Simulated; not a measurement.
**How close the functionals come: band gaps of MgSiP2, P, GaP, LaZn3P3, CdSiP2**

Measured band gaps (eV) to be reproduced:
- MgSiP2 (I-42d): 2.34 eV (optical gap from short-wave transmission cut-off at 0.53 um; UV-vis-NIR transmittance; Gap taken from the short-wave transmission cut-off of a 0.5 mm thick wafer, not from an absorption fit; may underestimate the gap; “Uncovering a Vital Band Gap Mechanism of Pnictides”, 2022, pmc:9109059)
- P (Cmce): about 0.3 eV (optical gap from infrared absorption edge; 300 K; polarization-resolved infrared absorption; absorption edge summarised from multiple spectra on exfoliated flakes thicker than 30 nm; “Black Arsenic-Phosphorus: Layered Anisotropic Infrared Semiconductors with Highly Tunable Compositions and Properties”, 2015, arxiv:1505.07061)
- GaP (zincblende): 2.34 eV (fundamental indirect gap; 10 K; literature value quoted for comparison; method not stated, so exciton correction unknown; quoted in “Stacking defects in GaP nanowires: Electronic structure and optical properties”, 2018, arxiv:1810.01194)
- LaZn3P3 (P6_3/mmc): 0.4 eV (indirect optical gap from Kubelka-Munk plot (m=2); UV-Vis diffuse reflectance; powder; Tangent-line Kubelka-Munk gap assuming an indirect transition (m=2); polycrystalline sample with impurity-state absorption below the gap; “Photoinduced Kondo effect in CeZn3P3”, 2015, arxiv:1509.04909)
- CdSiP2 (I-42d): 2.15 eV (experimental band gap quoted from earlier work; Literature value; the paper's Table 1 lists 2.2 eV as the experimental gap instead; quoted in “Uncovering a Vital Band Gap Mechanism of Pnictides”, 2022, pmc:9109059)

5 solids were computed with an electronic-structure code, on cells relaxed with r2SCAN or r2SCAN+rVV10, without spin polarisation, hybrids on coarser meshes. Calculated gaps are the least gap on the relaxed cell, static and at 0 K; measured ones hold zero-point and thermal shifts (optical ones also the exciton binding). No level includes spin-orbit coupling. One measured value is taken for each solid; reports scatter. Gaps of 0.04 eV or less are marked closed. For each solid the report nearest the middle of those found is taken. Reports on nanostructured, strained or doped samples and emission or transport gaps aren't used.

```csv
solid,PBE,r2SCAN,HSE06,PBE0,measured
MgSiP2 (I-42d),1.35,1.62,2.00,2.67,2.34
P (Cmce),closed,closed,0.42,1.06,0.3
GaP (zincblende),–,1.84,2.26,2.93,2.34
LaZn3P3 (P6_3/mmc),0.20,0.37,0.63,1.27,0.4
CdSiP2 (I-42d),1.37,1.61,2.01,2.67,2.15
```

Mean signed and mean absolute error: PBE -0.57 and 0.57 eV (over 4 solids); r2SCAN -0.42 and 0.42 eV; HSE06 -0.04 and 0.18 eV; PBE0 +0.61 and 0.61 eV. Of the levels run on all these solids HSE06 comes closest and PBE0 is farthest; the set is small. The largest miss of HSE06 is MgSiP2 (I-42d) (-0.34 eV).

Spin-orbit coupling is left out.

The meshes of the hybrids are coarse, so their gaps aren't converged to the digits shown.

Timing: 33 timed runs behind this (inputs of 2 to 14 atoms) needed 1.1 s to 4.9 min of wall time each (median 30 s), on 2 to 4 threads of AMD EPYC 7R13 (Zen 3) or Intel Xeon Platinum 8488C (Sapphire Rapids), plus one NVIDIA H100 GPU for 12 of the runs. Among them: r2SCAN single point (5 runs, 2 to 14 atoms), 1.5 to 20 s each on 2 to 4 threads, plus one NVIDIA H100 GPU for one of the runs; PBE relaxation (4 runs, 2 to 14 atoms), 4.5 to 44 s each on 2 to 4 threads, plus one NVIDIA H100 GPU for one of the runs; r2SCAN+rVV10 relaxation (4 atoms), 49 s on 2 threads; PBE0 single point (5 runs, 2 to 14 atoms), 16 s to 4.9 min each on 2 to 4 threads, plus one NVIDIA H100 GPU for 4 of the runs. This isn't a like-for-like benchmark. The hosts were shared, and the program was a development build.
